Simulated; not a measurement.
**PIr2: squeezing one contact**

The task here is to estimate one member of a computed series from the others.

Program: an electronic-structure code. Level of theory: DFT, PBE, PAW with the program's default frozen-core files, scalar-relativistic. These are calculated values, not measurements.

1 further run of the same task is left out (it didn't finish).

## The system as given

The structure is cubic, space group Fm-3m (No. 225). The conventional cell has a = 5.557 Å, b = 5.557 Å, c = 5.557 Å, α = 90.00°, β = 90.00°, γ = 90.00°. Around P (site symmetry m-3m) lie 8 Ir at 2.41 Å. Ir (site symmetry -43m) has 4 P at 2.41 Å as nearest neighbours.

Structure file:

```cif
data_structure
_symmetry_space_group_name_H-M 'P 1'
_symmetry_Int_Tables_number 1
_cell_length_a 3.9297
_cell_length_b 3.9297
_cell_length_c 3.9297
_cell_angle_alpha 60.000
_cell_angle_beta 60.000
_cell_angle_gamma 60.000
_cell_volume 42.91
loop_
_atom_site_label
_atom_site_type_symbol
_atom_site_fract_x
_atom_site_fract_y
_atom_site_fract_z
_atom_site_occupancy
P1 P 0.00000 0.00000 0.00000 1
Ir1 Ir 0.25000 0.25000 0.25000 1
Ir2 Ir 0.75000 0.75000 0.75000 1
```

Atoms are numbered in the order of the input: P1, Ir2, Ir3.

The first run:

The input, input.yaml:

```yaml
crystal:
  lattice:
    - [0.0, 2.7787428134, 2.7787428134]
    - [2.7787428134, 0.0, 2.7787428134]
    - [2.7787428134, 2.7787428134, 0.0]
  atoms:
    - { symbol: P, position: [0.0, 0.0, 0.0] }
    - { symbol: Ir, position: [0.25, 0.25, 0.25] }
    - { symbol: Ir, position: [0.75, 0.75, 0.75] }
kpoints:
  mp_grid: { grid: [9, 9, 9] }
scf:
  occupations: { method: fermi_dirac, width: 0.05 }
hamiltonian:
  xc: pbe
  pseudopotentials: { kind: paw }
output:
  forces: true
  stress: true
  eigenvalues: true
  efg: { contact_densities: true }
  populations: true
```

Started as:

```console
dft run input.yaml --threads 1 --pin off --max-ram 3072MiB --backend cpu --events-out ev --progress --plain --runs-dir out
```

Steps of the session up to this table: Shortest bond scaled by 1, PAW; Shortest bond scaled by 0.94, PAW; Shortest bond scaled by 0.76, PAW; Shortest bond scaled by 0.7, PAW; Shortest bond scaled by 0.64, PAW; Shortest bond scaled by 0.64, PAW (cutoff 800 eV).

One of the session's tables, all rows but one given; the rest of the session is left out.

```
             method  length (Å)  F from the given length (eV/cell)  force along the bond (eV/Å)  pressure (GPa)  largest force (eV/Å)
                PAW       1.540                             13.226                       57.795          126.26                59.359
                PAW       1.685                              6.903                       32.243           76.67                33.554
                PAW       1.829                              3.393                       17.700           44.53                18.679
                PAW       2.262                                  ?                            ?               ?                     ?
                PAW       2.406                              0.000                        0.000            4.40                 0.000
PAW (cutoff 800 eV)       1.540                                  –                       57.783          126.21                59.346
```

Estimate the missing values for PAW, 2.262.

As computed: F from the given length (eV/cell): 0.110; force along the bond (eV/Å): 1.659; pressure (GPa): 6.12; largest force (eV/Å): 1.804.

Caveats from the session: Warnings in the runs' records: gradients without spin orbit.

Timing: 6 timed runs behind this (inputs of 3 atoms) needed 2.6 to 9.6 s of wall time each (median 6.8 s), on one thread of Intel Xeon Platinum 8581C (Emerald Rapids). The hosts were shared with other jobs. The program was a development build.
